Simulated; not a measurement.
BiSbPt$_{2}$: what symmetry allows forces and stress to be

```xyz
4
Lattice="4.1689 0.0000 0.0000 -2.0844 3.6104 0.0000 0.0000 0.0000 5.9135" Properties=species:S:1:pos:R:3 pbc="T T T"
Sb    0.0000    2.4069    2.9567
Bi    0.0000    0.0000    0.0000
Pt    2.0844    1.2035    4.5562
Pt    2.0844    1.2035    1.3572
```

Theory: DFT PBE, scalar-relativistic, plane waves, PAW.

Cutoff 420 eV; k points 12×12×8 on the computed 4-atom cell (Γ-centred); Gaussian smearing, width 0.10 eV; no spin polarisation.

This distorted cell has space group P-6m2, with 12 operations.

Problem. Without a calculation: in which directions can each atom feel a force?

Solution. A force must be left unchanged by every operation that keeps its atom in place, so it lies in the space that those operations leave fixed. Atoms that the group maps onto each other feel forces of one size.
| atom | site symmetry | operations at the site | equivalent to atom | allowed force (Cartesian) |
| --- | --- | --- | --- | --- |
| Sb1 | -6m2 | 12 | 1 | none |
| Bi2 | -6m2 | 12 | 2 | none |
| Pt3 | 3m. | 6 | 3 | along (0.00, 0.00, 1.00) |
| Pt4 | 3m. | 6 | 3 | along (0.00, 0.00, 1.00) |

That leaves 1 independent force component of 12. A relaxation in this cell that keeps the symmetry moves the atoms in these directions alone.

Problem. And the stress tensor?

Solution. It must be invariant under the point group, which leaves 2 independent components: yz, xz, xy vanish; xx = yy.

Problem. Do the computed values obey this?

Solution. Yes. Forces (eV/Å):
```
Sb1  0.000  0.000  0.000
Bi2  0.000  0.000  0.000
Pt3  0.000  0.000 -2.179
Pt4  0.000  0.000  2.179
```

Stress (GPa, compression positive, xx yy zz yz xz xy): 5.38 5.38 1.21 0.00 0.00 0.00. The program imposes the same operations on density, forces and stress, so this confirms the analysis and is no independent test of the calculation.

Spin–orbit coupling is left out, which can shift energies with elements as heavy as these.

The PBE single point behind this (4 atoms in its input) took 50 s of wall time on one thread (processor not recorded). The command was `dft run input.yaml --threads 1 --pin off --max-ram 1331MiB --backend cpu --events-out ev --progress --plain --runs-dir out`. The program was a development build.
